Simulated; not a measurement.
# Calculated ¹⁴N nuclear quadrupole resonance for LiH2N

Cell: a Materials Project structure (computed, not necessarily an observed phase).

Space group Fddd:1 (No. 70); a = 6.8518, b = 6.9089, c = 10.7267 Å.

| site | Wyckoff | site symmetry | x | y | z |
| --- | --- | --- | --- | --- | --- |
| Li | 16g | ..2 | 0.5000 | 0.5000 | 0.6175 |
| H | 32h | 1 | 0.5977 | 0.8330 | 0.4592 |
| N | 16f | .2. | 0.5000 | 0.7395 | 0.5000 |

One atom of each set is listed; the run and its k-mesh use a cell of 16 atoms with edges of 6.38, 6.36, 4.87 Å.

Level of theory: DFT, PBE, plane waves and PAW, scalar-relativistic, 420 eV cutoff, Γ-centred 6×6×6 k-points, Fermi–Dirac smearing 0.02 eV.

¹⁴N: I = 1, Q = 20.44 mb (year-2017 value). Static lattice, zero field.

Q: The simulated lines lie at 1.44, 1.68, 3.13 MHz. What are |C_Q|, η and |V_zz| at N?

A: For I = 1 the lines are ν± = (3/4)|C_Q|(1 ± η/3) and ν₀ = |C_Q|η/2. Here |C_Q| = 3.20 MHz, η = 0.90 and |V_zz| = 6.48 × 10²¹ V/m². The calculation gives V_zz negative; the lines don't show the sign. The site has 2 H at 1.03 Å, 4 Li at 2.08–2.23 Å.

Hardware: 1 thread of Arm Neoverse V2 (aarch64; 8 cores open to the job, memory cap 2.5 GiB, no GPU), a shared host with a load of 0.5 a core. Wall time 14 s, CPU time 14 s, peak memory 0.46 GiB.
